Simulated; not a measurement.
This script for a single point of BaTe, space group Fm-3m with the program's Python interface holds a mistake.

`bate.py`
```python
import logging
import sys

import dft as az
import numpy as np
from pymatgen.core import Lattice, Structure
from pymatgen.core import Structure
from pymatgen.io.ase import AseAtomsAdaptor

logging.basicConfig(stream=sys.stdout, format='[%(levelname)s] %(message)s')
log = logging.getLogger('bate')
log.setLevel(logging.INFO)


def main() -> None:
    pmg_structure = Structure(
        Lattice([[0.0, 3.41, 3.41], [3.41, 0.0, 3.41], [3.41, 3.41, 0.0]]),
        ['Ba', 'Te'],
        [
            [0.0, 0.0, 0.0],
            [0.5, 0.5, 0.5],
        ],
    )
    structure = az.Crystal.from_ase(pmg_structure)

    model = (
        structure.calculation()
        .functional('pbesol')
        .basis(550)
        .kpoints(4, 4, 4)
        .occupations('fixed')
        .scf(tolerance=1e-07)
        .band_table()
    )
    res = model.run(threads=1, backend='cpu')
    report = res.report

    log.info('%-22s %14.5f eV' % ('F = E - TS', report['free_energy_ev']))
    log.info('%-22s %14.5f eV' % ('E', report['internal_energy_ev']))
    log.info('%-22s %14.5f eV' % ('Harris-Foulkes', report['harris_foulkes_ev']))
    log.info('%-22s %14.5f eV' % ('Fermi level', report['fermi_energy_ev']))

    levels = np.array(report['eigenvalues_ev'])
    filled = round(report['n_electrons'] / 2)
    top, bottom = levels[:, filled - 1], levels[:, filled]
    print('top of band', filled, 'at k =', report['kpoints_frac'][top.argmax()], f'{top.max():.4f} eV')
    print('bottom of band', filled + 1, 'at k =', report['kpoints_frac'][bottom.argmin()], f'{bottom.min():.4f} eV')
    log.info(f'gap by band count {bottom.min() - top.max():.3f} eV, least direct gap {(bottom - top).min():.3f} eV')

    final = Structure(res.lattice.cell_ang, [s.symbol for s in res.lattice.sites], [s.position_frac for s in res.lattice.sites])
    distances = np.array([n.nn_distance for shell in final.get_all_neighbors(6.0) for n in shell])
    values, counts = np.unique(distances.round(2), return_counts=True)
    log.info('distance (A)  neighbours per atom')
    for value, count in list(zip(values, counts))[:14]:
        log.info(f'{value:10.2f} {count / len(final):10.2f}')


if __name__ == '__main__':
    main()
```

Output of `python bate.py`:
```text
Traceback (most recent call last):
  File "bate.py", line 59, in <module>
    main()
    ~~~~^^
  File "bate.py", line 24, in main
    structure = az.Crystal.from_ase(pmg_structure)
  ...
dft.errors.InputError: Crystal.from_ase: atoms is an ASE Atoms, got a Structure
```
(Library frames cut from the traceback.)

Why does it end like this?

The fault: a pymatgen structure is passed where ASE atoms are read. The correction:

```diff
--- before
+++ after
@@ -23,3 +23,3 @@
     )
-    structure = az.Crystal.from_ase(pmg_structure)
+    structure = az.Crystal.from_ase(AseAtomsAdaptor.get_atoms(pmg_structure))
```

The mended script runs so:

```console
$ python bate.py
[INFO] F = E - TS               -12767.67340 eV
[INFO] E                        -12767.67340 eV
[INFO] Harris-Foulkes           -12767.67340 eV
[INFO] Fermi level                   7.11143 eV
top of band 13 at k = [0.0, 0.0, 0.0] 7.1114 eV
bottom of band 14 at k = [0.0, -0.5, -0.5] 8.4424 eV
[INFO] gap by band count 1.331 eV, least direct gap 1.678 eV
[INFO] distance (A)  neighbours per atom
[INFO]       3.41       6.00
[INFO]       4.82      12.00
[INFO]       5.91       8.00
```

Caveats:
- Absolute energies stand on the zero of these potentials, so only differences at equal settings mean something.
- Semilocal gaps usually lie well under measured ones.
- The computed bands are complete only to about 3.1 eV above the Fermi level.
- With fixed filling the reported Fermi level is the top filled level among the k-points of the SCF.
- The zero of the levels is a convention of the potentials, so an absolute Fermi energy is no work function.
- The structure is a deposited one; some such entries were measured under pressure or heat, so a shift against it needn't be the functional's error alone.
- Levels are Kohn-Sham eigenvalues on this mesh, without spin-orbit coupling.
- Timing: 2.4 s on 1 thread of Arm Neoverse V1 (shared host), peak memory 0.44 GiB.

(Lines on the test bed's own set-up are left out of the output.)
